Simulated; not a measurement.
Debugging cell relaxations under several functionals of ScAs, space group Fm-3m (unnamed code through its Python package).

Notebook, run cell by cell (the value of a cell's last expression is shown):

In [1]:
```python
import dft as az
from ase import Atoms
import numpy as np
```

In [2]:
```python
KMESH = (7, 7, 7)
SMEARING = "fixed"
SMEARING_WIDTH = 0.1
FMAX = 0.05
```

In [3]:
```python
def edges_and_angles(cell):
    cell = np.asarray(cell)
    a, b, c = np.linalg.norm(cell, axis=1)
    cosines = cell[1] @ cell[2] / (b * c), cell[0] @ cell[2] / (a * c), cell[0] @ cell[1] / (a * b)
    return (a, b, c, *np.degrees(np.arccos(cosines)))
```

In [4]:
```python
atoms = Atoms(
    ["Sc", "As"],
    scaled_positions=[
        (0.0, 0.0, 0.0),
        (0.5, 0.5, 0.5),
    ],
    cell=[
        (0.0, 2.732, 2.732),
        (2.732, 0.0, 2.732),
        (2.732, 2.732, 0.0),
    ],
    pbc=True,
)
scas = az.Crystal.from_ase(atoms)
```

In [5]:
```python
len(scas.resolved().sites)
```
Out [5]:
```text
2
```

In [6]:
```python
base = (
    scas.calculation()
    .basis(19 * az.Ha)
    .kpoints(*KMESH)
    .occupations(SMEARING, width=SMEARING_WIDTH)
    .relax(cell=True, force_tolerance=FMAX, max_steps=30)
)
```

In [7]:
```python
levels = [("r2scan", "d4"), ("rpbe", "none"), ("lda", "none")]
print("level            a       b       c    alpha   beta  gamma  V/atom  steps")
for name, dispersion in levels:
    seen = []
    run = base.functional(name, dispersion=dispersion).session().plan()
    res = run.execute(on_event=lambda e: seen.append(e) if e["event"] == "relax_step" else None)
    cell = res.lattice.cell_ang
    label = name if dispersion == "none" else f"{name}+{dispersion}"
    print("{:13s} {:7.4f} {:7.4f} {:7.4f} {:6.2f} {:6.2f} {:6.2f}".format(label, *edges_and_angles(cell)), f"{abs(np.linalg.det(cell)) / len(res.lattice.sites):7.3f} {len(seen):5d}")
```
```text
level            a       b       c    alpha   beta  gamma  V/atom  steps
DeckWarning: scf.occupations.width is set but nothing reads it: it is the width of a smearing, and this deck's scf.occupations.method fills the bands without one; leave width out of the next deck (a restart compares it), or set method to a smearing (fermi_dirac, gaussian, methfessel_paxton, cold)
RunWarning: iter 1: σ=0 fill of 13 bands saw a band overlap (occupied 11.7802 eV > unoccupied 10.8064 eV) — on an unconverged iterate often a transient of an unconverged empty band; one that stands at the close is told there (band_overlap_at_count); if the run fails to converge, the spectrum is likely genuinely metallic at σ=0 — use a smearing of finite width or the tetrahedron method (which not [...]
RunWarning: the bands overlap at the fill by count (13 filled at each k-point of a channel): the highest filled level, 11.903815 eV at k-index 0, stands 1.1427 eV over the lowest empty one, 10.761155 eV at k-index 14, so that a fill of the lowest levels lies lower and no gap is reported. A metal, or a carrier in a host's bands, wants a smearing of finite width or the tetrahedron method [...]
r2scan+d4      3.8636  3.8636  3.8636  60.00  60.00  60.00  20.391     2
rpbe           3.9214  3.9214  3.9214  60.00  60.00  60.00  21.319     5
lda            3.7927  3.7927  3.7927  60.00  60.00  60.00  19.289     5
```

The session ran to its end, but the result can't be trusted. Why?

The fault: fixed occupations were asked for with a width. The correction:

```diff
--- before
+++ after
@@
 KMESH = (7, 7, 7)
-SMEARING = "fixed"
-SMEARING_WIDTH = 0.1
+SMEARING = "gaussian"
+SMEARING_WIDTH = 0.05
 FMAX = 0.05
```

Run as a notebook:

(earlier cells as before)

**Cell 2**
```python
KMESH = (7, 7, 7)
SMEARING = "gaussian"
SMEARING_WIDTH = 0.05
FMAX = 0.05
```

**Cell 3**
```python
def edges_and_angles(cell):
    cell = np.asarray(cell)
    a, b, c = np.linalg.norm(cell, axis=1)
    cosines = cell[1] @ cell[2] / (b * c), cell[0] @ cell[2] / (a * c), cell[0] @ cell[1] / (a * b)
    return (a, b, c, *np.degrees(np.arccos(cosines)))
```

**Cell 4**
```python
atoms = Atoms(
    ["Sc", "As"],
    scaled_positions=[
        (0.0, 0.0, 0.0),
        (0.5, 0.5, 0.5),
    ],
    cell=[
        (0.0, 2.732, 2.732),
        (2.732, 0.0, 2.732),
        (2.732, 2.732, 0.0),
    ],
    pbc=True,
)
scas = az.Crystal.from_ase(atoms)
```

**Cell 5**
```python
len(scas.resolved().sites)
```
Output:
```text
2
```

**Cell 6**
```python
base = (
    scas.calculation()
    .basis(19 * az.Ha)
    .kpoints(*KMESH)
    .occupations(SMEARING, width=SMEARING_WIDTH)
    .relax(cell=True, force_tolerance=FMAX, max_steps=30)
)
```

**Cell 7**
```python
levels = [("r2scan", "d4"), ("rpbe", "none"), ("lda", "none")]
print("level            a       b       c    alpha   beta  gamma  V/atom  steps")
for name, dispersion in levels:
    seen = []
    run = base.functional(name, dispersion=dispersion).session().plan()
    res = run.execute(on_event=lambda e: seen.append(e) if e["event"] == "relax_step" else None)
    cell = res.lattice.cell_ang
    label = name if dispersion == "none" else f"{name}+{dispersion}"
    print("{:13s} {:7.4f} {:7.4f} {:7.4f} {:6.2f} {:6.2f} {:6.2f}".format(label, *edges_and_angles(cell)), f"{abs(np.linalg.det(cell)) / len(res.lattice.sites):7.3f} {len(seen):5d}")
```
Output:
```text
level            a       b       c    alpha   beta  gamma  V/atom  steps
r2scan+d4      3.8580  3.8580  3.8580  60.00  60.00  60.00  20.301     4
rpbe           3.9152  3.9152  3.9152  60.00  60.00  60.00  21.218     5
lda            3.7862  3.7862  3.7862  60.00  60.00  60.00  19.189     5
```

What to keep in mind:
- The run is spin-unpolarised.
- Forces vanish by symmetry, so the ions can't move, and the end may be a saddle.
- Dispersion corrections can be off by several per cent in the lattices of metals, and by several GPa in the pressure at a fixed cell.
- The mesh is modest for a metal, so energies can be off by several to tens of meV an atom and pressures by half a GPa or more; differences at equal mesh fare better.
- Edges and angles are those of the cell as typed, here a primitive one, not of the conventional cell.
- The structure is a deposited one; some such entries were measured under pressure or heat, so a shift against it needn't be the functional's error alone.
- Wall time of the script: 19 s on 1 thread of Intel(R) Xeon(R) 6975P-C (Granite Rapids), on a shared host, peak memory 0.53 GiB.

(Lines on the test bed's own set-up are left out of the output.)
